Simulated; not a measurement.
Level of theory: DFT PBE, scalar-relativistic, plane waves, PAW.

Structure of ZrGeS:

```
Zr Ge S
1.0
     3.64816    0.00000    0.00000
     0.00000    3.64816    0.00000
     0.00000    0.00000    8.09449
Zr Ge S
2 2 2
Direct
  0.00000 0.50000 0.27611
  0.50000 0.00000 0.72389
  0.00000 0.00000 0.00000
  0.50000 0.50000 0.00000
  0.00000 0.50000 0.62087
  0.50000 0.00000 0.37913
```

Plane waves to 420 eV, a k mesh through Γ of 10×10×6 on the computed 6-atom cell and Gaussian smearing (0.10 eV); no spin polarisation.

Levels along Γ–X–M–Γ–Z–R–A–Z | X–R | M–A, in eV from the Fermi level, sorted by energy at each point. Points in fractions of the primitive reciprocal vectors: Γ (0.000 0.000 0.000), X (0.000 0.500 0.000), M (0.500 0.500 0.000), Z (0.000 0.000 0.500), R (0.000 0.500 0.500), A (0.500 0.500 0.500).
| point | k (1/Å, with 2π) | band 29 | band 30 | band 31 | band 32 | band 33 | band 34 | band 35 |
| --- | --- | --- | --- | --- | --- | --- | --- | --- |
| Γ | 0.000 | -2.38 | -2.38 | -2.31 | -1.30 | -0.52 | 0.47 | 0.83 |
| - | 0.123 | -2.50 | -2.49 | -1.99 | -1.29 | -0.25 | 0.56 | 0.70 |
| - | 0.246 | -2.61 | -2.03 | -1.69 | -1.28 | 0.21 | 0.63 | 0.65 |
| - | 0.369 | -2.39 | -1.56 | -1.47 | -1.29 | 0.45 | 0.53 | 0.59 |
| - | 0.492 | -2.06 | -1.55 | -1.41 | -0.91 | 0.47 | 0.52 | 0.84 |
| - | 0.615 | -1.75 | -1.64 | -1.53 | -0.38 | 0.31 | 0.68 | 1.20 |
| - | 0.738 | -1.88 | -1.71 | -1.13 | -0.08 | 0.13 | 0.78 | 1.46 |
| X | 0.861 | -1.86 | -1.86 | -0.59 | -0.59 | 0.56 | 0.56 | 1.68 |
| - | 0.984 | -1.89 | -1.89 | -1.13 | -1.13 | 0.94 | 0.94 | 1.65 |
| - | 1.107 | -2.17 | -2.17 | -1.88 | -1.88 | 1.31 | 1.31 | 1.70 |
| - | 1.230 | -3.10 | -3.10 | -2.05 | -2.05 | 1.32 | 1.32 | 2.05 |
| - | 1.353 | -3.86 | -3.86 | -2.19 | -2.19 | 1.42 | 1.42 | 2.34 |
| - | 1.476 | -3.96 | -3.96 | -2.30 | -2.30 | 1.67 | 1.67 | 2.51 |
| - | 1.599 | -3.90 | -3.90 | -2.37 | -2.37 | 2.04 | 2.04 | 2.60 |
| M | 1.722 | -3.87 | -3.87 | -2.38 | -2.38 | 2.33 | 2.33 | 2.60 |
| - | 1.896 | -3.96 | -3.86 | -2.36 | -2.32 | 1.77 | 2.00 | 2.52 |
| - | 2.070 | -3.82 | -3.44 | -2.21 | -2.12 | 1.44 | 1.49 | 2.27 |
| - | 2.244 | -3.72 | -1.95 | -1.80 | -1.68 | 0.86 | 1.59 | 1.92 |
| - | 2.418 | -3.53 | -1.64 | -1.49 | -0.15 | 0.02 | 1.32 | 1.40 |
| - | 2.592 | -3.29 | -1.42 | -1.35 | -0.98 | 0.49 | 0.75 | 0.94 |
| - | 2.766 | -2.87 | -2.04 | -1.78 | -1.27 | 0.04 | 0.56 | 0.64 |
| Γ | 2.940 | -2.38 | -2.38 | -2.31 | -1.30 | -0.52 | 0.47 | 0.83 |
| - | 2.996 | -2.37 | -2.37 | -2.33 | -1.37 | -0.50 | 0.49 | 0.83 |
| - | 3.051 | -2.37 | -2.37 | -2.37 | -1.56 | -0.43 | 0.56 | 0.83 |
| - | 3.107 | -2.43 | -2.37 | -2.37 | -1.84 | -0.34 | 0.65 | 0.84 |
| - | 3.162 | -2.50 | -2.37 | -2.37 | -2.18 | -0.24 | 0.77 | 0.84 |
| - | 3.217 | -2.55 | -2.55 | -2.36 | -2.36 | -0.15 | 0.85 | 0.90 |
| - | 3.273 | -2.82 | -2.59 | -2.36 | -2.36 | -0.09 | 0.85 | 1.01 |
| Z | 3.328 | -2.82 | -2.60 | -2.36 | -2.36 | -0.06 | 0.85 | 1.01 |
| - | 3.451 | -2.72 | -2.49 | -2.43 | -2.24 | 0.19 | 0.74 | 0.90 |
| - | 3.574 | -2.85 | -2.57 | -2.02 | -1.71 | 0.47 | 0.51 | 0.72 |
| - | 3.697 | -2.89 | -2.29 | -1.62 | -1.15 | 0.19 | 0.31 | 0.97 |
| - | 3.820 | -2.77 | -1.90 | -1.48 | -0.56 | 0.19 | 0.26 | 1.00 |
| - | 3.943 | -2.57 | -1.58 | -1.42 | 0.03 | 0.24 | 0.43 | 1.29 |
| - | 4.066 | -2.33 | -1.81 | -0.88 | 0.08 | 0.50 | 0.65 | 1.64 |
| R | 4.189 | -2.07 | -2.07 | -0.33 | -0.33 | 0.72 | 0.72 | 1.67 |
| - | 4.312 | -2.15 | -2.15 | -0.82 | -0.82 | 1.01 | 1.01 | 1.47 |
| - | 4.435 | -2.42 | -2.42 | -1.61 | -1.61 | 0.97 | 0.97 | 1.72 |
| - | 4.559 | -2.95 | -2.95 | -2.17 | -2.17 | 0.92 | 0.92 | 2.06 |
| - | 4.681 | -3.40 | -3.40 | -2.43 | -2.43 | 1.02 | 1.02 | 2.09 |
| - | 4.804 | -3.60 | -3.60 | -2.51 | -2.51 | 1.21 | 1.21 | 2.11 |
| - | 4.928 | -3.71 | -3.71 | -2.47 | -2.47 | 1.35 | 1.35 | 2.22 |
| A | 5.051 | -3.76 | -3.76 | -2.44 | -2.44 | 1.38 | 1.38 | 2.36 |
| - | 5.224 | -3.74 | -3.60 | -2.60 | -2.40 | 1.30 | 1.32 | 2.17 |
| - | 5.399 | -3.77 | -2.94 | -2.70 | -2.26 | 1.17 | 1.17 | 1.85 |
| - | 5.572 | -3.62 | -2.68 | -2.07 | -1.65 | 1.30 | 1.31 | 1.35 |
| - | 5.746 | -3.08 | -2.78 | -1.91 | -0.49 | 0.43 | 1.35 | 1.56 |
| - | 5.920 | -2.88 | -2.73 | -1.98 | -0.67 | 0.11 | 0.98 | 1.05 |
| - | 6.094 | -2.71 | -2.67 | -2.34 | -1.84 | 0.43 | 0.53 | 0.97 |
| Z | 6.268 | -2.82 | -2.60 | -2.36 | -2.36 | -0.06 | 0.85 | 1.01 |
| X | 6.268 | -1.86 | -1.86 | -0.59 | -0.59 | 0.56 | 0.56 | 1.68 |
| - | 6.324 | -1.87 | -1.87 | -0.58 | -0.58 | 0.56 | 0.56 | 1.72 |
| - | 6.379 | -1.90 | -1.90 | -0.55 | -0.55 | 0.57 | 0.57 | 1.83 |
| - | 6.435 | -1.95 | -1.95 | -0.50 | -0.50 | 0.60 | 0.60 | 1.96 |
| - | 6.490 | -2.00 | -2.00 | -0.45 | -0.45 | 0.63 | 0.63 | 1.98 |
| - | 6.546 | -2.04 | -2.04 | -0.39 | -0.39 | 0.67 | 0.67 | 1.82 |
| - | 6.601 | -2.06 | -2.06 | -0.35 | -0.35 | 0.70 | 0.70 | 1.71 |
| R | 6.657 | -2.07 | -2.07 | -0.33 | -0.33 | 0.72 | 0.72 | 1.67 |
| M | 6.657 | -3.87 | -3.87 | -2.38 | -2.38 | 2.33 | 2.33 | 2.60 |
| - | 6.712 | -3.87 | -3.87 | -2.39 | -2.39 | 2.33 | 2.33 | 2.52 |
| - | 6.767 | -3.86 | -3.86 | -2.40 | -2.40 | 2.32 | 2.32 | 2.34 |
| - | 6.823 | -3.86 | -3.86 | -2.41 | -2.41 | 2.06 | 2.06 | 2.34 |
| - | 6.878 | -3.85 | -3.85 | -2.42 | -2.42 | 1.80 | 1.80 | 2.35 |
| - | 6.934 | -3.85 | -3.85 | -2.43 | -2.43 | 1.58 | 1.58 | 2.35 |
| - | 6.989 | -3.79 | -3.79 | -2.44 | -2.44 | 1.43 | 1.43 | 2.35 |
| A | 7.045 | -3.76 | -3.76 | -2.44 | -2.44 | 1.38 | 1.38 | 2.36 |

A run of the PBE single point behind this (6 atoms in its input) needed 89 s of wall time on one thread of Intel Xeon Platinum 8559C (Emerald Rapids). Launch command: `dft run input.yaml --threads 1 --pin off --max-ram 2560MiB --backend cpu --events-out ev --progress --plain --runs-dir out`. The host was shared, so the time is rough. The program was a development build.
